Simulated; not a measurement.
# EuCd2Sb2: what a change of element does

Level of theory: DFT, PBE+U, scalar-relativistic, spin polarisation where moments were expected; plane waves to 420 eV with PAW datasets, Gaussian smearing of 0.05 eV. U_eff = 6 eV on Eu 4f.

EuCd2Sb2 was relaxed to zero pressure in the database cell structure, built from a prototype.

It takes space group P-3m1 (No. 164, trigonal). The conventional cell has a = 4.788 Å, b = 4.788 Å, c = 7.755 Å, α = 90.00°, β = 90.00°, γ = 120.00°. Around Cd (site symmetry 3m) lie 4 Sb at 2.92 to 3.01 Å. Eu (site symmetry -3m) is surrounded by 6 Sb at 3.36 Å. Sb (site symmetry 3m) is surrounded by 4 Cd at 2.92 to 3.01 Å. Neighbours are those within 15 % of a site's shortest distance, so a longer bond may be listed from one end only.

Results for EuCd2Sb2†: a (Å) 4.788, c (Å) 7.755, V (Å³/atom) 30.79, shortest unlike bond (Å) 2.92, gap (eV) metal, largest moment (μB) 6.95, moments parallel, B0 (GPa) 38.

**Question.** All Cd is replaced by Zn and the cell relaxed again in the same space group, with U_eff = 6 eV on Eu 4f. What comes out?

**Answer.** EuZn2Sb2†: a (Å) 4.559, c (Å) 7.591, V (Å³/atom) 27.33, shortest unlike bond (Å) 2.73, gap (eV) metal, largest moment (μB) 6.94, moments parallel, B0 (GPa) 43.

The volume changes by −11.3 %, or −3.9 % in mean length, and the shortest unlike bond by -0.19 Å. The bulk modulus goes from 37.5 to 42.9 GPa, as V^−1.1: with like bonding the larger cell is the softer.

Whether EuCd2Sb2 and EuZn2Sb2 form in this structure isn't claimed. † A lower electronic state or magnetic order may exist, which would shift these entries. The magnetic order is the one that the runs kept or chose among a few; it needn't be the lowest. Spin–orbit coupling is left out, which matters for the heaviest elements here.

All runs used the PAW datasets of the set soft_2.

Timing: 16 of the runs behind this (inputs of 5 atoms) needed 36 to 62 s of wall time each (median 41 s), on 4 threads of Arm Neoverse V1 or Arm Neoverse V2. Launch command: `dft run input.yaml --threads 4 --pin off --max-ram 7168MiB --backend cpu --events-out ev --progress --plain --runs-dir out`. The hosts were shared, and the program was a development build.
